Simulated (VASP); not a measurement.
Input of a VASP 6.6.1 run:

The input INCAR:

```
  ALGO = Normal
  EDIFF = 1E-6
  ENCUT = 520
  ISIF = 2
  ISMEAR = 0
  LASPH = T
  LCHARG = T
  LELF = T
  LREAL = F
  LVHAR = T
  LWAVE = F
  NBANDS = 16
  NELM = 80
  PREC = Accurate
  SIGMA = 0.05
```

The input KPOINTS:

```
k-points
0
Gamma
  9 9 4
```

POSCAR

```
AlP
1.0
    3.7475783052      0.0000000000      0.0000000000
   -1.8737891526      3.2454980150      0.0000000000
    0.0000000000      0.0000000000      6.1511998555
Al P
2 2
Direct
    0.3333333333      0.6666666667      0.0000690000
    0.6666666667      0.3333333333      0.5000690000
    0.3333333333      0.6666666667      0.3749310000
    0.6666666667      0.3333333333      0.8749310000
```

Potentials or basis: VASP PAW LDA potentials, release 64 (Al, P).

Launch:

```sh
$ cat potpaw_LDA.64/Al/POTCAR potpaw_LDA.64/P/POTCAR > POTCAR
$ mpirun -np 1 vasp_std > vasp.out
```

(1) Estimate the band gap on the k mesh.

(2) Predict the pressure.

(3) What does it give for the largest force?

## Answers

(1) 1.75 eV, indirect (least direct gap 2.56 eV).

(2) 7.3 GPa.

(3) 0.015 eV/Å.

Caveat: an odd mesh through Γ misses points on the zone boundary, where band edges often lie.

The LDA single point behind this (4 atoms in its input) needed 44 s of wall time on one MPI rank of AMD EPYC 7R43 (Zen 3). The host was shared, so the time is rough.
